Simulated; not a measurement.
Runs of the program on CSO. It takes space group Cm (No. 8, monoclinic). Conventional cell: a = 5.201 Å, b = 7.256 Å, c = 4.245 Å, α = 90.00°, β = 102.67°, γ = 90.00°. Around S (site symmetry m) lie 1 C at 1.56 Å. O (site symmetry m) is surrounded by 1 C at 1.18 Å. C (site symmetry m) is surrounded by 1 O at 1.18 Å. The cell comes from a database or a generator and needn't be the stable form of this composition.

| task | level | cutoff (eV) | basis error allowed | gap on the mesh (eV) | pressure (GPa) | largest force (eV/Å) |
| --- | --- | --- | --- | --- | --- | --- |
| single point | PBEsol | 857 | 0.001 eV/atom | 4.91 | -0.7 | 1.01 |
| band structure | r2SCAN | 786 | 0.002 eV/atom | 5.37 | -1.7 | 1.69 |
| band structure | LDA | 790 | 0.002 eV/atom | (a) | (b) | 1.40 |
| band structure | PBEsol | 786 | 0.002 eV/atom | 4.91 | -0.7 | 1.01 |

Alike in all rows: potentials or basis all-electron LAPW, scalar-relativistic; no spin polarisation; cell as given; k mesh 7 × 7 × 7; smearing fermi-dirac 0.05 eV.

Problem. Estimate the missing entries.

Solution. (a) 4.78; (b) -2.2.

Caveats: forces of over 1 eV/Å show positions far from the minimum, so gaps and moduli don't describe the material at rest; an odd mesh through Γ misses points on the zone boundary, where band edges often lie (some runs).

Wall time of the runs with 3 atoms in the input: PBEsol single point, 1.8 min; PBEsol band structure, 4.1 min; r2SCAN band structure, 4.8 min; LDA band structure, 4.9 min. They ran on 2 threads of AMD EPYC 7R43 (Zen 3) or Intel Xeon Platinum 8488C (Sapphire Rapids). This isn't a like-for-like benchmark. The hosts were shared with other jobs. The program was a development build.
